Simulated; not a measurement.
## KEuS2 (R-3m): energy against the cell's spin moment

Geometry: a measured structure from COD; nothing is relaxed.

The runs share PBE, 10×10×10 k mesh, Fermi–Dirac smearing of 0.05 eV. PAW means the program on its default frozen-core files; LAPW is all-electron LAPW. Site moments are integrated in spheres about the atoms, whose radii differ between the methods.

Input of the first run:

```yaml
crystal:
  lattice:
    - [2.04905, 1.1830195691, 7.2737333333]
    - [-2.04905, 1.1830195691, 7.2737333333]
    - [0.0, -2.3660391382, 7.2737333333]
  atoms:
    - { symbol: K, position: [0.0, 0.0, 0.0] }
    - { symbol: Eu, position: [0.5, 0.5, 0.5], spin: 7.0 }
    - { symbol: S, position: [0.23536, 0.23536, 0.23536] }
    - { symbol: S, position: [0.76464, 0.76464, 0.76464] }
magnetization:
  spin_polarized: true
kpoints:
  mp_grid: { grid: [10, 10, 10] }
scf:
  occupations: { method: fermi_dirac, width: 0.05 }
hamiltonian:
  xc: pbe
  pseudopotentials: { kind: paw }
output:
  forces: true
  stress: true
  eigenvalues: true
  populations: true
  dos: { projected: true, de: 0.1, e_range: [-8, 5] }
  write_density: true
  write_potential: true
  elf: true
  volumetric_format: npy
```

Command: `dft run input.yaml --threads 2 --pin off --max-ram 6144MiB --backend cpu --events-out ev --progress --plain --runs-dir out`

The input for «total moment held at 6.6 μB» by PAW differs from it in these lines, output keys apart:

```diff
-    - { symbol: Eu, position: [0.5, 0.5, 0.5], spin: 7.0 }
-    - { symbol: S, position: [0.23536, 0.23536, 0.23536] }
-    - { symbol: S, position: [0.76464, 0.76464, 0.76464] }
+    - { symbol: Eu, position: [0.5, 0.5, 0.5], spin: 6.967 }
+    - { symbol: S, position: [0.23536, 0.23536, 0.23536], spin: -0.183 }
+    - { symbol: S, position: [0.76464, 0.76464, 0.76464], spin: -0.184 }
+  initial_magnetization: 6.6
+  spin_locking: { lock_magnetization: hard }
```

The input for «total moment held at 8.1 μB» by LAPW differs from it in these lines, output keys apart:

```diff
-    - { symbol: Eu, position: [0.5, 0.5, 0.5], spin: 7.0 }
-    - { symbol: S, position: [0.23536, 0.23536, 0.23536] }
-    - { symbol: S, position: [0.76464, 0.76464, 0.76464] }
+    - { symbol: Eu, position: [0.5, 0.5, 0.5], spin: 8.55 }
+    - { symbol: S, position: [0.23536, 0.23536, 0.23536], spin: -0.225 }
+    - { symbol: S, position: [0.76464, 0.76464, 0.76464], spin: -0.225 }
+  initial_magnetization: 8.1
+  spin_locking: { lock_magnetization: hard }
-  pseudopotentials: { kind: paw }
+  pseudopotentials: { kind: all_electron, lapw: { basis_error: 0.001 } }
```

The total moment M of the cell is held by giving each spin its own Fermi level. Half their difference over μB is the field that would hold M, so μB·B = dF/dM. Energies count from each method's free run. The held moment starts on the atoms that carry the free run's moments.

The free PAW run: Site moments (μB): K1 -0.01, Eu2 6.30, S3 -0.18, S4 -0.18. Cell moment 6.00 μB.

| M (μB/cell) | ΔF PAW (meV/cell) | ΔF LAPW (meV/cell) | B, PAW (T) | largest site moment, PAW (μB) | pressure, PAW (GPa) |
| --- | --- | --- | --- | --- | --- |
| 5.10 | +1351.6 | – | -20110 | 5.38 | ? |
| 6.60 | +208.0 | +206.2 | +8177 | 6.37 | 2.8 |
| 7.20 | +608.9 | +604.0 | ? | 6.51 | 3.9 |
| 8.10 | +1852.0 | +1844.3 | +31275 | 6.74 | 4.6 |

**Question.** Give the missing entry: row "5.10", column "pressure, PAW (GPa)".

**Answer.** 1.6.

**Question.** Give the missing entry: row "7.20", column "B, PAW (T)".

**Answer.** +15872.

Against an unpolarised PAW run, spin polarisation gains 1575.6 meV per atom; the pressure goes from 0.2 to 2.0 GPa.

**Question.** Check μB·B = dF/dM between M = 7.20 and 8.10 μB with the PAW numbers.

**Answer.** ΔF/ΔM = +1243.1 meV / 0.90 = +1381.2 meV per μB, which is +23861 T with μB = 0.05788 meV/T. The mean of the two holding fields is +23574 T. The slope equals the mean of B over the step, so the two agree where B(M) is nearly straight between its ends, and here they lie within a tenth of each other.

Separate runs put a uniform field on the spins (g = 2):

```json
{"field (T)": "200", "M PAW (μB/cell)": "6.000", "M LAPW (μB/cell)": "–"}
{"field (T)": "1000", "M PAW (μB/cell)": "6.000", "M LAPW (μB/cell)": "6.000"}
{"field (T)": "3000", "M PAW (μB/cell)": "6.007", "M LAPW (μB/cell)": "6.008"}
```

Without U a semilocal functional puts the f levels too near the Fermi level, which can change moments and the order of magnetic states; site and cell moments are spin moments. Spin–orbit coupling is left out although heavy atoms are present. In at least one run the program's final test of stability wasn't made or came to no verdict. With open f shells a run can end in a state that isn't the lowest. The magnetic state is the one that this cell and start allow. It needn't be the compound's measured order, which may need a larger cell or be absent. Left out because they would open the f shell, whose fillings are many: PAW, total moment held at 0 μB; PAW, total moment held at 1.5 μB; PAW, total moment held at 3 μB; PAW, total moment held at 4.2 μB. Left out because it may lie on a higher state: LAPW, no spin polarisation.

Cost: 15 timed runs behind this (inputs of 4 atoms) took 11 s to 18 min of wall time each (median 26 s), on 2 threads of Intel Xeon 6975P-C (Granite Rapids). The hosts were shared, so the times are rough. The program was a development build.
